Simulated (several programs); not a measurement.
**RbCdF3 (Pm-3m) from semi-empirical methods to plane-wave DFT**

RbCdF3 (Pm-3m) from a database of computed structures, relaxed with r2SCAN in the unnamed code, was computed with several methods. The symmetry is Pm-3m (No. 221, cubic); conventional cell a = 4.415 Å, 17.21 Å³ an atom. Rb has 12 F at 3.12 Å; Cd has 6 F at 2.21 Å; F has 2 Cd at 2.21 Å and 4 Rb at 3.12 Å. The values are computed, spin-unpolarised, and not measurements.

```cif
data_structure
_symmetry_space_group_name_H-M 'P 1'
_symmetry_Int_Tables_number 1
_cell_length_a 4.4146
_cell_length_b 4.4146
_cell_length_c 4.4146
_cell_angle_alpha 90.000
_cell_angle_beta 90.000
_cell_angle_gamma 90.000
_cell_volume 86.03
loop_
_atom_site_label
_atom_site_type_symbol
_atom_site_fract_x
_atom_site_fract_y
_atom_site_fract_z
_atom_site_occupancy
Rb1 Rb 0.00000 0.00000 0.00000 1
Cd1 Cd 0.50000 0.50000 0.50000 1
F1 F 0.00000 0.50000 0.50000 1
F2 F 0.50000 0.00000 0.50000 1
F3 F 0.50000 0.50000 0.00000 1
```

Gaps and times are for a single point on this cell; volume and bulk modulus come from each method's own relaxation or energy curve at fixed shape. Times are rough, from shared hosts (Arm Neoverse N1; Arm Neoverse V2). Each method has its own mesh and cell size. PM6 (MOPAC), PM7 (MOPAC), GFN1-xTB (tblite), GFN2-xTB (tblite) treat a cluster of cells at its zone centre, which samples few k points: where these miss a band edge, the gap comes out too large for that reason alone. Gaps from k meshes are read at a limited set of points (mesh, symmetry points, PBE's band edges), so each method's own least gap may be somewhat smaller. xTB and the PM methods were fitted mostly to molecules, and can miss a solid's gap by electronvolts. Minimal bases can be far off for gaps. The meshes of hybrids and Hartree-Fock don't converge their gaps to the digits shown. d marks a direct gap, i an indirect one (no mark: not told apart).

```
                          method              kind  gap (eV)  own volume (Å³/atom)  bulk modulus (GPa)  atoms computed  processor time
                          PBEsol         semilocal         –                 17.17                   –               5               –
light PBE (260 eV, its own mesh)  light plane-wave    3.33 i                     –                   –               5           1.6 s
               GFN1-xTB (tblite)     tight binding      2.54                     –                   –         cluster               –
                             LDA         semilocal    2.91 i                 16.22                   –               5               –
               GFN2-xTB (tblite)     tight binding      4.55                     –                   –         cluster               –
                             PBE         semilocal    3.23 i                 18.14                  54               5               –
                     PM6 (MOPAC)    semi-empirical      3.03                     –                   –         cluster               –
                          r2SCAN         semilocal    3.96 i                 17.21                  66               5               –
                     PM7 (MOPAC)    semi-empirical      3.09                     –                   –         cluster               –
                  PBE/SZV (CP2K)       small basis    2.42 i                     –                   –               5               –
                         PBE+SOC         semilocal    3.21 i                     –                   –               5               –
                  GLLB-SC (GPAW)   model potential      6.22                     –                   –               5               –
                            PBE0            hybrid    5.98 i                     –                   –               5               –
                 PBE/DZVP (CP2K)       small basis    3.22 i                     –                   –               5               –
                           HSE06            hybrid    5.23 i                     –                   –               5               –
                         r2SCAN0            hybrid    6.48 i                     –                   –               5               –
                        DDH-PBE0            hybrid    7.85 i                     –                   –               5               –
```

Against HSE06 (5.23 eV) the nearest gap at the points sampled is that of GFN2-xTB (tblite) (-0.69 eV) and the farthest that of PBE/SZV (CP2K) (-2.81 eV). HSE06 is only a yardstick of convenience: for gaps this wide it usually falls short of measured ones, so a larger value can be the better one.

Volumes against r2SCAN's: PBEsol -0.2 %, LDA -5.8 %, PBE +5.4 %.

Only the rows marked +SOC include spin-orbit coupling.
